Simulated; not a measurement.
LiHF2: distorted cells

The calculation used an electronic-structure code, DFT PBE, scalar-relativistic, plane waves, PAW.

Cutoff 420 eV; k points 9×9×9 on the computed 4-atom cell (Γ-centred); Gaussian smearing, width 0.02 eV; no spin polarisation.

Reference cell:

```yaml
crystal:
  lattice:
    - [1.46698, 0.84696, 4.36669]
    - [-1.46698, 0.84696, 4.36669]
    - [0.00000, -1.69393, 4.36669]
  atoms:
    - { symbol: Li, position: [0.00000, 0.00000, 0.00000] }
    - { symbol: H, position: [0.50000, 0.50000, 0.50000] }
    - { symbol: F, position: [0.41330, 0.41330, 0.41330] }
    - { symbol: F, position: [0.58670, 0.58670, 0.58670] }
```

Each variant moves atoms of this cell by the vectors given, if any (Å), and then applies a symmetric strain (tensor components, Cartesian axes). The reference cell isn't relaxed at this level. Energies are per atom at zero smearing, counted from the lowest variant. Pressure is positive in compression.

1. strain (xx yy zz yz xz xy, %) 1.06 0.45 3.76 -0.62 0.00 0.00; moves: Li1 (-0.070, 0.000, 0.000); H2 (0.014, 0.000, 0.000); F3 (0.028, 0.029, 0.055); F4 (0.028, -0.029, -0.055)
2. strain (xx yy zz yz xz xy, %) 2.50 2.50 -3.50 0.00 0.00 0.00; moves: F3 (0.000, 0.000, 0.085); F4 (0.000, 0.000, -0.085)
3. strain (xx yy zz yz xz xy, %) -4.12 -4.12 -1.12 0.00 0.00 0.00; moves: F3 (0.000, 0.000, -0.085); F4 (0.000, 0.000, 0.085)
4. no strain; moves: H2 (0.045, 0.000, 0.000)
5. strain (xx yy zz yz xz xy, %) 4.09 4.09 5.59 0.00 0.00 0.00; moves: F3 (0.000, 0.000, 0.141); F4 (0.000, 0.000, -0.141)
6. no strain; moves: Li1 (-0.073, -0.010, 0.131)

| variant | ΔE (meV/atom) | P (GPa) | largest force (eV/Å) | gap on mesh (eV) | space group |
| --- | --- | --- | --- | --- | --- |
| 1 | 4.3 | 2.54 | 0.94 | 8.22 | C2 |
| 2 | 150.0 | 18.82 | 5.72 | 8.54 | R-3m |
| 3 | 87.4 | 8.22 | 2.48 | 8.26 | R-3m |
| 4 | 0.0 | 4.63 | 0.21 | 8.45 | C2 |
| 5 | 104.6 | 6.90 | 4.29 | 7.84 | R-3m |
| 6 | 9.6 | 5.16 | 0.59 | 8.25 | P1 |

An odd mesh misses points on the zone edge, so a gap read on it can be too wide.

Run times: 6 timed runs behind this (PBE single point; inputs of 4 atoms) took 0.85 to 3.7 s of wall time each (median 2 s), on one thread (processor not recorded). The program was a development build.
